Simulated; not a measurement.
## NbRu: the effect of functional

Crystal: NbRu.

```
CELL_PARAMETERS angstrom
2.97987 0.00000 0.00000
0.00000 2.97987 0.00000
0.00000 0.00000 3.35731
ATOMIC_POSITIONS crystal
Ru 0.50000 0.50000 0.50000
Nb 0.00000 0.00000 0.00000
```

The cell isn't the ideal one: volume scaled by 0.98.

Alike in all runs:

```yaml
Program: an electronic-structure code
Task: single point
Potentials_or_basis: all-electron LAPW, scalar-relativistic
Basis_error_allowed: 0.001 eV/atom
k_mesh: 9 × 9 × 8
Occupations: fermi-dirac, width 0.05 eV
Spin: no spin polarisation
```

Task: One run gave: pressure 5.2 GPa. Which functional did it use?
A. LDA
B. PBEsol
C. r2SCAN

Result: A.

```csv
functional,cutoff,pressure (GPa)
LDA,259 eV (chosen from the basis error),5.2
PBEsol,260 eV (chosen from the basis error),10.4
r2SCAN,260 eV (chosen from the basis error),15.9
```

Time and hardware: 3 timed runs behind this (inputs of 2 atoms) needed 28 to 39 s of wall time each, on one thread of Arm Neoverse V1. The hosts were shared with other jobs. The program was a development build.
